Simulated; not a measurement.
# NbIr: the change of energy less free atoms and pressure with volume per atom

Results calculated with an electronic-structure code, not measured. Periodic Kohn-Sham DFT of a crystal at fixed atoms; pressure and stress are positive in compression; the energy is the free energy less that of spherical unpolarised free atoms; site moments are those in the method's own spheres, positive along +z.

Cell of the first row (space group P4/mmm, No. 123):
```
cell vectors (Å)
   2.7904     0.0000     0.0000
   0.0000     2.7904     0.0000
   0.0000     0.0000     3.7848
atoms (fractions of the cell vectors)
Nb  0.50000  0.50000  0.50000
Ir  0.00000  0.00000  0.00000
```

Settings of every row: method all-electron LAPW; functional PBE; relativity scalar; k mesh 14x14x11; filling fermi-dirac; smearing width 0.08 eV; basis error target 0.25 meV/atom; nucleus gaussian.

Atom start moment: 0 on all atoms.

Limits: no spin-orbit coupling on heavy atoms.

```csv
row,volume per atom (Å³),energy less free atoms (eV/atom),pressure (GPa)
1,14.734,-10.1456,26.938
2,15.197,-10.2073,16.142
3,15.667,-10.2406,6.77
4,16.137,?,?
5,16.607,-10.2346,-8.021
```

Question: what energy less free atoms and pressure should row 4 give?

Worked fit of energy less free atoms. Take u = (V_r/V)^(2/3) − 1 with V_r = 15.432 Å³ an atom, which is twice the finite (Eulerian) strain; such expansions in the strain, on which the Birch-Murnaghan equation of state is built, carry the rest volume and the bulk modulus. The shown rows have u = 0.03134, 0.01028, -0.01002, -0.04774. Least squares give energy less free atoms = −10.22736 + 1.6348 × u + 31.069 × u² eV/atom; a straight line predicts inner rows, each left out in turn, worse (root mean square 0.03 against 5.7e-05 eV/atom). All shown rows lie on it to the printed digit. Its lowest point lies at u = -0.0263, or V = 16.06 Å³ an atom, and the curvature there gives the bulk modulus at fixed shape and fractions, B = (4/9)(1 + u)² E″(u)/V = 261 GPa. Letting shape and atoms relax would as a rule lower it, by much in layered, chain or molecular crystals. The withheld row has u = -0.02934, so the fit gives −10.22736 + 1.6348 × (-0.02934) + 31.069 × (-0.02934)² = -10.2486 eV/atom.

The calculation gave -10.2484 eV/atom. The fit lies 0.0002 eV/atom (0.19 % of the column's range) below it; its largest miss of a shown row is 0.0000 eV/atom.

Worked fit of pressure. Take u = (V_r/V)^(2/3) − 1 with V_r = 15.432 Å³ an atom, which is twice the finite (Eulerian) strain; such expansions in the strain, on which the Birch-Murnaghan equation of state is built, carry the rest volume and the bulk modulus. The shown rows have u = 0.03134, 0.01028, -0.01002, -0.04774. Least squares give pressure = 11.2719 + 461.881 × u + 1210.18 × u² GPa; a straight line predicts inner rows, each left out in turn, worse (root mean square 1.2 against 0.012 GPa). The rows lie off it by 0.002, -0.006, 0.005, -0.001 (root mean square 0.0041 GPa). The pressure vanishes at u = -0.0262, or V = 16.06 Å³ an atom, and there the bulk modulus at fixed shape and fractions is B = −V dP/dV = (2/3)(1 + u) dP/du = 259 GPa. Letting shape and atoms relax would as a rule lower it, by much in layered, chain or molecular crystals. The withheld row has u = -0.02934, so the fit gives 11.2719 + 461.881 × (-0.02934) + 1210.18 × (-0.02934)² = -1.238 GPa.

The calculation gave -1.218 GPa. The fit lies 0.020 GPa (1.6 % of the value, 0.057 % of the column's range) below it; its largest miss of a shown row is 0.006 GPa.

Timing: 5 timed runs behind this (inputs of 2 atoms) took 77 s to 2.4 min of wall time each (median 79 s), on one thread of Intel Xeon Platinum 8488C (Sapphire Rapids). Launch command: `dft run input.yaml --threads 1 --pin off --max-ram 2048MiB --backend cpu --events-out ev --progress --plain --runs-dir out`. The hosts were shared with other jobs. The program was a development build.
